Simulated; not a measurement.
## All-electron card of TaP

```
Ta P
1.0
    -1.66500    1.66500    5.69500
     1.66500   -1.66500    5.69500
     1.66500    1.66500   -5.69500
Ta P
2 2
Direct
  0.00000 0.00000 0.00000
  0.75000 0.25000 0.50000
  0.50000 0.50000 0.00000
  0.25000 0.75000 0.50000
```

Atom numbers follow the list: Ta1, Ta2, P3, P4.

The geometry is COD entry 9008974, unchecked; take it as a test cell.

Spin–orbit coupling is left out, though it moves levels of the heavy atoms by tenths of an eV or more.

All numbers are computed: DFT, PBEsol, all-electron LAPW, scalar-relativistic; DFT, PBEsol, PAW with the program's default frozen-core files, scalar-relativistic.

For LAPW: a Γ-centred 17×17×17 k mesh, Fermi–Dirac smearing of 0.05 eV, basis error target 1 meV/atom, no spin polarisation. PAW takes a cutoff of 420 eV at this cell (files made with PBE, cores remade for this functional). The runs share mesh, smearing and spin set-up. Values come from LAPW unless marked.

```json
{
 "Löwdin charges (with 0.36 e of the cell spilling out of the atomic basis, so their sizes and signs hang on that basis)": "Ta1 0.10, P3 0.08 e",
 "Pressure at this cell": "12.18 GPa",
 "Band gap": "none: bands cross the Fermi level, a metal",
 "Volume per atom": "15.79 Å³"
}
```

Task: Predict this quantity. Bader charges (from the PAW run).

Result: Ta1 +1.07, P3 -1.07 e.

Task: Give the computed value. Density of states at the Fermi level (0.2 eV bin).

Result: 2.10 states/eV per cell.

Task: Predict this quantity. Stress xx, yy, zz (compression positive).

Result: 26.30, 26.30, -16.07 GPa.

Run times: of two timed runs behind this (inputs of 4 atoms), the shorter took 3.7 min of wall time and the longer 18 min, on one thread of Intel Xeon at 2.5 GHz (Skylake/Cascade Lake). Launch command: `dft run input.yaml --threads 1 --pin off --max-ram 4096MiB --backend cpu --events-out ev --progress --plain --runs-dir out`. The hosts were shared, so the times are rough. The program was a development build.
